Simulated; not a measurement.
LaAs from LDA upwards

The starting cell is an entry of the Crystallography Open Database (1993):

```xyz
2
Lattice="0.0000 3.0755 3.0755 3.0755 0.0000 3.0755 3.0755 3.0755 0.0000" Properties=species:S:1:pos:R:3 pbc="T T T"
La    3.0755    3.0755    3.0755
As    0.0000    0.0000    0.0000
```

Atoms and cell were relaxed at zero pressure with plane-wave PAW DFT (one set of PAW datasets, made under PBE, for all functionals; 420 eV, r2SCAN 500 eV; 9×9×9 Γ-centred mesh, fermi-dirac occupations of width 0.100 eV; no spin polarisation, no spin-orbit coupling, no dispersion correction), keeping the symmetry (Fm-3m, No. 225).

How do the functionals compare with each other and with the entry?

The relaxed conventional cells:

```json
{"functional": "LDA", "a (Å)": "6.063", "volume (Å³/atom)": "27.86", "formation energy (eV/atom)": "-1.538"}
{"functional": "PBEsol", "a (Å)": "6.111", "volume (Å³/atom)": "28.53", "formation energy (eV/atom)": "-1.537"}
{"functional": "PBE", "a (Å)": "6.195", "volume (Å³/atom)": "29.72", "formation energy (eV/atom)": "-1.566"}
{"functional": "r2SCAN", "a (Å)": "6.200", "volume (Å³/atom)": "29.79", "formation energy (eV/atom)": "-1.835"}
{"functional": "the entry", "a (Å)": "6.151", "volume (Å³/atom)": "29.09", "formation energy (eV/atom)": "–"}
```

LDA gives the smallest volume and r2SCAN the largest, 6.9 % more. Against the entry's volume: LDA -4.2 %, PBEsol -1.9 %, PBE +2.2 %, r2SCAN +2.4 %; PBEsol and PBE come about as near. The formation energies span 0.30 eV an atom, lowest under r2SCAN.

Caveats: each relaxation keeps the start's symmetry, so a distorted cell may lie lower; computed cells are at 0 K with fixed nuclei, while the entry holds thermal expansion, often some tenths of a per cent in volume and more in soft crystals; formation energies are at zero smearing against the elements' usual phases under the same functional, gases as free molecules, uncorrected.

Timing: 5 timed runs behind this (inputs of 2 atoms) needed 3.5 to 7.6 s of wall time each (median 3.9 s), on 2 threads of Intel Xeon 6975P-C (Granite Rapids). Launch command: `dft run input.yaml --threads 2 --pin off --max-ram 5632MiB --backend cpu --events-out ev --progress --plain --runs-dir out`. The hosts were shared, so the times are rough. The program was a development build.
